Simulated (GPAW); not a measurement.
Wanted: an ASE script for a GPAW 26.7.0 run.

```
Task                : single point
Functional          : PBE
Potentials or basis : GPAW PAW data sets (gpaw-data 1.2.1)
Cutoff              : 600 eV
Basis               : pw
k mesh              : 8 × 8 × 8
Occupations         : fermi-dirac, width 0.05 eV
Spin                : no spin polarisation
Maxiter             : 120
Convergence         : default
```

The structure of LiO lies in LiO.xyz:

```xyz
2
Lattice="2.5381210000 0.0000000000 0.0000000000 0.0000000000 2.5381210000 0.0000000000 0.0000000000 0.0000000000 2.5381210000" Properties=species:S:1:pos:R:3 pbc="T T T"
O      0.0000000000      0.0000000000      0.0000000000
Li     1.2690605000      1.2690605000      1.2690605000
```

The cell comes from a database or a generator and needn't be the stable form of this composition.

These files were run (other wordings do the same):

run.py

```python
from ase.dft.bandgap import bandgap
from ase.io import read, write
from ase.units import GPa
from gpaw import GPAW, PW

atoms = read('LiO.xyz')

calc = GPAW(mode=PW(600),
            xc='PBE',
            kpts={'size': (8, 8, 8), 'gamma': True},
            occupations={'name': 'fermi-dirac', 'width': 0.05},
            nbands=11,
            maxiter=120,
            txt='gpaw.txt')
atoms.calc = calc
energy = atoms.get_potential_energy()
forces = atoms.get_forces()
stress = atoms.get_stress()
calc.write('gs.gpw')
write('result.traj', atoms)
print(f'Energy: {energy:.6f} eV')
print('Forces (eV/A):')
print(forces.round(4))
print('Stress (GPa):', (stress / GPa).round(3))
print('Fermi level:', round(calc.get_fermi_level(), 4), 'eV')
print(f'Gap: {bandgap(calc)[0]:.4f} eV, direct: {bandgap(calc, direct=True)[0]:.4f} eV')
```

Potentials or basis: GPAW PAW data sets (gpaw-data 1.2.1), pw.

The run is started by

```sh
$ OMP_NUM_THREADS=1 python run.py
```

Results of the run:

| Quantity | Value |
| --- | --- |
| Pressure | -8.4 GPa |
| Band gap on the k mesh | none (metal or under the smearing width) |

Caveat: the cutoff is short for stress and forces, so pressures can be off by a GPa or more; an odd number of electrons without spin polarisation forces a metal; a magnetic or distorted state may lie lower.

Wall time 5 s on 1 thread of Arm Neoverse V1 (shared host), peak memory 0.12 GiB.
